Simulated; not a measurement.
# AlP: from supercell energies to defect levels (B interstitial)

These are results of DFT PBE, scalar-relativistic, plane waves, PAW, not measurements. Settings: 420 eV cutoff, 2×2×2 k-mesh, Gaussian smearing of 0.01 eV, collinear spin in charge 0, +2 alone.

Host crystal, relaxed:

```
Al P
1.0
     3.88762    0.00000    0.00000
    -1.94381    3.36678    0.00000
     0.00000    0.00000    6.38084
Al P
2 2
Cartesian
  0.0000 2.2445 0.0003
  1.9438 1.1223 3.1907
  0.0000 2.2445 2.3925
  1.9438 1.1223 5.5829
```

The B interstitial was set at (0.000, 0.000, 0.179) of the host cell, in a supercell of 16 sites (334 Å³), relaxed at fixed cell in each charge q. In charges +2, +1, 0 some atom moved by up to 1.1 Å, so the relaxed defect can differ in kind from the start: near the site, 3 Al at 2.52 Å, 3 P at 2.57 Å, 3 P at 2.96 Å became 3 P at 2.04 Å, 3 Al at 2.57 Å (charge +2); 3 P at 2.16 Å, 3 Al at 2.67 Å (charge +1); 3 P at 2.22 Å, 3 Al at 2.62 Å (charge 0). The host's Kohn–Sham gap is 1.96 eV and its static dielectric constant 10.5 (mean). For each charge: the supercell's free energy over the neutral one with q electrons exchanged at the valence band top, F(q) − F(0) + qE_v; the image-charge term; and the term that aligns the potential far from the defect with the host's.

```json
{"q": "+2", "F(q) − F(0) + qE_v (eV)": "-2.786", "image charge (eV)": "1.125", "alignment (eV)": "0.245"}
{"q": "+1", "F(q) − F(0) + qE_v (eV)": "-1.673", "image charge (eV)": "0.281", "alignment (eV)": "0.235"}
{"q": "0", "F(q) − F(0) + qE_v (eV)": "0.000", "image charge (eV)": "0.000", "alignment (eV)": "0.000"}
```

Task: Add the terms and find the levels between neighbouring charges, ε(q/q′) = [A(q′) − A(q)]/(q − q′), with and without the two corrections.

Result: A(q): -1.416 eV for +2, -1.156 eV for +1, 0.000 eV for 0.
```
  level corrected (eV over E_v) uncorrected (eV)
(+2/+1)                     0.26              1.11
 (+1/0)                     1.16              1.67
```

As a check, a point charge in a simple cubic cell of this volume has q²αe²/(2εL) = 0.281 q² eV (e² = 14.40 eV Å, α = 2.837, L = 6.94 Å); the shape of the real cell and the anisotropy of ε can change it somewhat. The term grows as q², so it pushes donor levels down and acceptor levels up. The program doubts the alignment for q = +2, +1, so levels beside it are uncertain by about that term.

Task: Which of these charges is lowest with the Fermi level at the valence band top, at mid-gap and at the conduction band bottom?

Result: The line A(q) + qE_F that lies lowest gives the charge: +2 at E_F = 0.00 eV, +1 at E_F = 0.98 eV, 0 at E_F = 1.96 eV. In charge +2, 0 the cell has partly filled levels, from a carrier spread over the host's bands, a defect level that the small cell broadens into a band, or a degenerate defect level that the symmetric start can't split, so the levels beside it are doubtful. Charges beyond those computed could lie lower near the band edges.

Task: The neutral defect forms at 4.19 eV with atoms taken from and returned to the elements. What are the formation energies at those three Fermi levels, and what share of sites would hold the defect at 1200 K with E_F at mid-gap, if the host still stood at that temperature?

Result: E_f = E_f(0) + A(q) + qE_F = 2.77, 4.01, 4.19 eV. In the dilute limit the share is exp(−E_f/k_BT) = exp(−4.014/0.1034) = 1.4×10⁻¹⁷, leaving out degeneracy and vibrational entropy. This is the B-rich limit; a poorer supply of B, or a competing compound of it, raises E_f. The small cell and the narrow Kohn–Sham gap leave errors of tenths of an eV or more, which change the share by orders of magnitude.

This wurtzite form isn't the usual stable structure of the compound.

Time and hardware: 7 of the runs behind this took 0.82 to 28 s of wall time each (median 5.6 s), on 1 to 8 threads of Arm Neoverse N1 or Intel Xeon at 2.7 GHz (where recorded). Among them: PBE single point (16 atoms), 3 s on 4 threads; PBE relaxation (3 runs, 17 atoms), 8.4 to 28 s each on 4 threads. Launch command of the longest: `dft run input.yaml --threads 4 --pin off --max-ram 10240MiB --backend cpu --events-out ev --progress --plain --runs-dir out`. This isn't a like-for-like benchmark. Some machines were shared with other jobs. The program was a development build.
